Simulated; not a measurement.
# Cu under changes of volume

One of the cells (11.456 Å³/atom); the others are scaled copies at fixed shape and fractional positions:

```
CELL_PARAMETERS angstrom
2.53076 0.00000 0.00000
-1.26538 2.19171 0.00000
0.00000 0.00000 8.26182
ATOMIC_POSITIONS crystal
Cu 0.66667 0.33333 0.75000
Cu 0.00000 0.00000 0.50000
Cu 0.33333 0.66667 0.25000
Cu 0.00000 0.00000 0.00000
```

This isn't the form of Cu at room conditions, which is fcc.

```yaml
Program: an electronic-structure code
Functional: r2SCAN
Potentials_or_basis: all-electron LAPW, scalar-relativistic
Cutoff: 279 eV (chosen from the basis error)
Basis_error_allowed: 0.002 eV/atom
k_mesh: 12 × 12 × 4
Occupations: fermi-dirac, width 0.05 eV
Spin: no spin polarisation
```

```csv
volume (Å³/atom),energy over the lowest point (meV/atom),pressure (GPa)
10.769,?,?
10.998,9.42,7.1
11.227,2.13,3.2
11.456,0.00,-0.2
11.686,2.47,-3.2
11.915,8.98,-5.9
12.144,19.10,-8.2
```

Problem. What does the run at 10.769 Å³/atom give?

Solution. Energy over the lowest point 22.56 meV/atom; pressure 11.4 GPa.

Worked out: A Birch-Murnaghan fit of order 3 (a polynomial in V^(-2/3)) to the other rows has its minimum at 11.44 Å³/atom with B0 = V·E''(V) = 161 GPa and B' = 5.0 at fixed shape and positions, which overstates the stiffness. It gives 22.53 meV/atom at 10.769 Å³/atom, against the run's 22.56, and -dE/dV = 11.4 GPa, against 11.4.

Energies are extrapolated to zero smearing.

Cost: 7 timed runs behind this (r2SCAN single point; inputs of 4 atoms) took 25 to 28 s of wall time each (median 26 s), on 2 threads of Arm Neoverse V1. Launch command: `dft run input.yaml --threads 2 --pin off --max-ram 8192MiB --backend cpu --events-out ev --progress --plain --runs-dir out`. The hosts were shared with other jobs. The program was a development build.
